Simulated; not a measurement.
BaTiO3 (started from an entry of an open crystallographic database): a single-point calculation (DDH-PBE0). Cell and atoms come from a relaxation with r2SCAN.

```yaml
crystal:
  lattice:
    - [2.8399983144, 1.6396737913, 2.3313532688]
    - [-2.8399983144, 1.6396737913, 2.3313532688]
    - [0.0, -3.2793475827, 2.3313532687]
  atoms:
    - { symbol: Ba, position: [-0.0032057798, -0.0032057798, -0.0032057798] }
    - { symbol: Ti, position: [0.4833346617, 0.4833346617, 0.4833346617] }
    - { symbol: O, position: [0.5098255445, 0.5098255445, 0.0194200292] }
    - { symbol: O, position: [0.0194200292, 0.5098255445, 0.5098255445] }
    - { symbol: O, position: [0.5098255445, 0.0194200292, 0.5098255445] }
  host: atoms
kpoints:
  mp_grid: { grid: [4, 4, 4] }
  band_path:
    path:
      - [0.0, 0.0, 0.0]
      - [0.5, 0.5, 0.5]
      - [0.503566118, 0.496433882, 0.5]
      - [0.5, -0.496433882, 0.496433882]
      - [0.5, 0.0, 0.0]
      - [0.498216941, -0.498216941, 0.0]
      - [0.501783059, 0.0, 0.498216941]
      - [-0.052083, 0.010417, 0.010417]
      - [0.0498216941, -0.0498216941, 0.0]
    npoints: 1
hamiltonian:
  xc:
    exchange: pbe
    correlation: pbe
    exx: { coeff: inverse_dielectric }
scf:
  occupations: { method: fixed }
  n_extra_bands: 5
output:
  forces: true
  stress: true
  eigenvalues: true
```

The output follows, shortened, with numbered blanks.
```
[1]
Functional definition: unnamed
ε∞ on k-mesh 4×4×4 of a primitive cell: xx 5.8942, yy 5.8942, zz 5.3370; 3/Tr ε∞, of that cell with its empty space = 0.1751793535149121
Crystal: 5 atoms, lattice volume = 65.138 Å³
[2]
Symmetry: 6 space group operations
Space group: R3m (ITA 160)
k-points: 13 of 64 (time reversal used)
preconditioner: auto → none  [insulator: Δε(μ)=4.621 eV  ℏωp=26.0 eV]
hybrid outer 1: dexx = +1.327e-2 eV, tail = 2.28e-5 eV
hybrid outer 2: dexx = +3.667e-7 eV, tail = 5.10e-9 eV, Δε = 9.67e-4 eV, ΔF = 1.03e-2 eV/Å
NSCF: frozen V_eff on 9 k-points
Free energy (F): -10161.924632 eV
Fermi energy:    9.038398 eV
--- Per-component energies (eV) ---
  E_band       = -217.468815
  E_kinetic    = 972.084841
  E_local      = -2133.059120
  E_nonlocal   = 199.082331
  E_hartree    = 832.137077
  E_xc         = -413.512752
  E_vxc        = -459.744131
  E_exx        = -93.584292
  E_paw        = -6731.050543
  E_vpaw       = -272.946151
  E_ewald      = -2793.751208
  E_core_change = -0.278206
--- Forces (eV/Å), atoms counted from 1 ---
[3]
--- Stress (GPa, compression-positive) ---
       -0.665453       0.000000       0.000000
        0.000000      -0.665453       0.000000
        0.000000       0.000000      -0.438798
  P = ⅓ Tr σ = -0.5899 GPa (-5.899 kbar)
```

Question: Give the withheld lines. They hold the forces, the band count, cutoff and plane waves at Γ.

Answer:
```
[1]
scf.n_extra_bands = 5 over 20 filled bands (N_el = 40.0): the run solves 25 bands
[2]
Basis set: ecut = 420 eV, 1309 PW (Γ)
[3]
  atom   1  Ba      0.00000      0.00000    -0.02012
  atom   2  Ti      0.00000      0.00000    -0.22042
  atom   3  O       0.00000    -0.09492      0.08013
  atom   4  O       0.08220      0.04746      0.08013
  atom   5  O     -0.08220      0.04746      0.08013
```

DDH-PBE0 gives an indirect gap of 4.03 eV, from T to k = (-0.052, 0.010, 0.010); the least direct gap is 4.39 eV at Γ–S₀ (0.10 of the way from Γ). Edges are sought over the mesh and the listed points. The fraction of exact exchange came out as 0.175. The mean pressure at these positions is -0.6 GPa, compression counted positive. The stress of a hybrid is loosely converged here. The largest force is 0.22 eV/Å.

Command: `dft run input.yaml --threads 4 --pin off --max-ram 7372MiB --backend cpu --events-out ev --progress --plain --runs-dir out`. It took 58 s on 4 threads of Arm Neoverse V2 (shared host); peak host memory 1.3 GiB.

The values are computed, spin-unpolarised, and not measurements.

The runs are scalar-relativistic, without spin-orbit coupling.

The meshes of the hybrids are coarse, so their gaps aren't converged to the digits shown.
